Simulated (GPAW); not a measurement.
Crystal: SiC (Moissanite 3C).

```
Si C
1.0
     0.00000    2.17900    2.17900
     2.17900    0.00000    2.17900
     2.17900    2.17900    0.00000
Si C
1 1
Direct
  0.00000 0.00000 0.00000
  0.75000 0.75000 0.75000
```

```yaml
Program: GPAW 26.7.0
Task: relaxation of cell and atoms
Functional: RPBE
Potentials_or_basis: the program's PAW data sets (release 1.2.1) made for this functional
Cutoff: 800 eV
Basis: pw
k_mesh: 10 × 10 × 10
Occupations: fermi-dirac, width 0.05 eV
Spin: no spin polarisation
```

At the start: pressure 7.8 GPa; volume 10.35 Å³/atom.

Problem. How do energy, volume and symmetry change on relaxing?

Solution. Over 3 steps the energy falls by 9.4 meV/atom and the volume is 10.71 Å³/atom (+3.5 %); space group F-43m (No. 216, to 0.05 Å).

The path:
```tsv
step	energy change (eV)	largest force (eV/Å)	pressure (GPa)	volume (Å³)
1	0.0000	0.0000	7.81	20.69
2	-0.0095	0.0000	5.31	20.92
3	-0.0187	0.0000	0.17	21.42
```

Final structure:
```
CELL_PARAMETERS angstrom
0.00000 2.20429 2.20429
2.20429 0.00000 2.20429
2.20429 2.20429 0.00000
ATOMIC_POSITIONS crystal
Si 0.00000 0.00000 0.00000
C 0.75000 0.75000 0.75000
```

Caveat: the real-space grid changes only in steps as the cell moves.

Time and hardware: the RPBE cell relaxation behind this (2 atoms in its input) took 28 s (wall time) on one thread of Arm Neoverse V2. The host was shared, so the time is rough.
